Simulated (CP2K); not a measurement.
## GdTe under changes of volume

One of the cells (30.165 Å³/atom); the others are scaled copies at fixed shape and fractional positions:

```
Gd Te
1.0
     4.40235    0.00000    0.00000
     2.20117    3.81254    0.00000
     2.20117    1.27085    3.59450
Gd Te
1 1
Direct
  0.00000 0.00000 0.00000
  0.50000 0.50000 0.50000
```

The cell comes from a database or a generator and needn't be the stable form of this composition.

| Quantity | Value |
| --- | --- |
| Program | CP2K 2026.2 |
| Functional | PBE |
| Potentials or basis | GTH_POTENTIALS Gd GTH-PBE-q18; POTENTIAL_UZH Te GTH-PBE-q6; DZVP-MOLOPT-SR-GTH, DZVP-MOLOPT-PBE-GTH basis |
| Density cutoff | 6123 eV |
| k mesh | 7 × 7 × 7 |
| Occupations | fermi-dirac, width 0.05 eV |
| Spin | collinear spin, ferromagnetic start |
| Starting moments | [7.0, 0.0] μB |

| volume (Å³/atom) | energy over the lowest point (meV/atom) | pressure (GPa) | moment (μB per cell) |
| --- | --- | --- | --- |
| 28.355 | ? | ? | ? |
| 28.959 | 12.06 | 3.1 | 7.25 |
| 29.562 | 3.28 | 1.6 | 7.27 |
| 30.165 | 0.00 | 0.2 | 7.28 |
| 30.769 | 1.64 | -1.0 | 7.30 |
| 31.372 | 7.68 | -2.1 | 7.31 |
| 31.975 | 17.65 | -3.1 | 7.33 |

What does the run at 28.355 Å³/atom give?

Energy over the lowest point 26.98 meV/atom; pressure 4.9 GPa; moment 7.24 μB per cell.

Worked out: A Birch-Murnaghan fit of order 3 (a polynomial in V^(-2/3)) to the other rows has its minimum at 30.26 Å³/atom with B0 = V·E''(V) = 64 GPa and B' = 4.6. It gives 27.02 meV/atom at 28.355 Å³/atom, against the run's 26.98, and -dE/dV = 4.9 GPa, against 4.9. A straight line through the other rows of the moment, of slope 0.0256 μB per Å³/atom, extrapolates to 7.24 μB, against the run's 7.24.

Energies are extrapolated to zero smearing.

Caveats: the basis of atomic orbitals isn't converged, which shifts pressures, moduli and gaps; a cell with one magnetic atom can't hold antiferromagnetic order, which such compounds often take; without U or exact exchange the f levels are misplaced, which can shift volumes.

Cost: 7 timed runs behind this (PBE single point; inputs of 2 atoms) needed 99 s to 4.3 min of wall time each (median 2.4 min), on 4 threads of Arm Neoverse V1. Launch command: `OMP_NUM_THREADS=4 cp2k.psmp -i gdte_eos.inp -o gdte_eos.out`. The hosts were shared with other jobs.
